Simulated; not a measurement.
# Au under strain — field gradients at the nuclei

The cell is a structure deposited in the COD, relaxed with PBE at fixed cell and then changed (z stretched by 1 %, ions relaxed).

```xyz
2
Lattice="2.9000 0.0000 0.0000 -1.4500 2.5115 0.0000 0.0000 0.0000 4.9288" Properties=species:S:1:pos:R:3 pbc="T T T"
Au    0.0000    1.6743    3.6966
Au    1.4500    0.8372    1.2322
```

Atom numbers follow the list; atoms alike are taken as one site, whose name carries the number of the first.

All values are calculated (DFT, PBE, plane waves and PAW, scalar-relativistic, 420 eV cutoff, Γ-centred 18×18×10 k-points, Fermi–Dirac smearing 0.05 eV), not measured.

C_Q = eQV_zz/h, which is 24.18 MHz for Q = 1 b and V_zz = 10²¹ V/m²; η = (V_xx − V_yy)/V_zz. ν_Q = 3|C_Q|/[2I(2I − 1)].

¹⁹⁷Au: I = 3/2, Q = 547.0 mb. Q values from Pyykkö, Mol. Phys. 116, 1328 (2018).

```json
{"site": "Au", "atoms (order as listed)": "1, 2", "first shell": "12 Au at 2.90–2.98 Å", "C_Q (MHz)": "17.7", "η": "0.00", "ν_Q (MHz)": "8.86"}
```

An axis of threefold or higher order runs through Au, so V_zz lies along it and η is zero.

With no gap above 0.1 eV, as in a metal, the gradients can converge slowly in k. Spin–orbit coupling is left out, which by the program's warning shifts gradients at and beside heavy atoms such as Au by some per cent, and by up to a factor of two.

The relaxation (1 step) took 13 s of wall time (13 s of CPU time) and 0.48 GiB at its peak, on 1 thread of Arm Neoverse V1 (aarch64; 8 cores open to the job, memory cap 3.0 GiB, no GPU), a shared host with a load of 0.5 a core.
